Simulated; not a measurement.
**Ni under changes of volume**

One of the cells (10.569 Å³/atom); the others are scaled copies at fixed shape and fractional positions:

```
CELL_PARAMETERS angstrom
2.44802 0.00000 0.00000
-1.22401 2.12005 0.00000
0.00000 0.00000 4.07281
ATOMIC_POSITIONS crystal
Ni 0.66667 0.33333 0.75000
Ni 0.33333 0.66667 0.25000
```

This isn't the form of Ni at room conditions, which is fcc.

```yaml
Program: an electronic-structure code
Functional: r2SCAN
Potentials_or_basis: all-electron LAPW, scalar-relativistic
Cutoff: 323 eV (chosen from the basis error)
Basis_error_allowed: 0.001 eV/atom
k_mesh: 12 × 12 × 7
Occupations: fermi-dirac, width 0.05 eV
Spin: collinear spin, ferromagnetic start
Starting_moments: "[1.0, 1.0] μB"
```

```csv
volume (Å³/atom),energy over the lowest point (meV/atom),pressure (GPa),moment (μB per cell)
9.935,26.50,14.8,1.43
10.146,10.86,9.1,1.44
10.357,?,?,?
10.569,0.00,-0.4,1.48
10.780,3.03,-4.3,1.50
10.992,10.74,-7.7,1.53
11.203,22.72,-10.8,1.55
```

Problem. What does the run at 10.357 Å³/atom give?

Solution. Energy over the lowest point 2.36 meV/atom; pressure 4.0 GPa; moment 1.46 μB per cell.

Worked out: A Birch-Murnaghan fit of order 3 (a polynomial in V^(-2/3)) to the other rows has its minimum at 10.55 Å³/atom with B0 = V·E''(V) = 207 GPa and B' = 5.7 at fixed shape and positions, which overstates the stiffness. It gives 2.35 meV/atom at 10.357 Å³/atom, against the run's 2.36, and -dE/dV = 4.0 GPa, against 4.0. A straight line through the other rows of the moment, of slope 0.0973 μB per Å³/atom, gives 1.46 μB, against the run's 1.46.

Energies are extrapolated to zero smearing.

Time and hardware: 7 timed runs behind this (r2SCAN single point; inputs of 2 atoms) needed 42 to 49 s of wall time each (median 47 s), on 2 threads of Arm Neoverse V1. Launch command: `dft run input.yaml --threads 2 --pin off --max-ram 6144MiB --backend cpu --events-out ev --progress --plain --runs-dir out`. The hosts were shared, so the times are rough. The program was a development build.
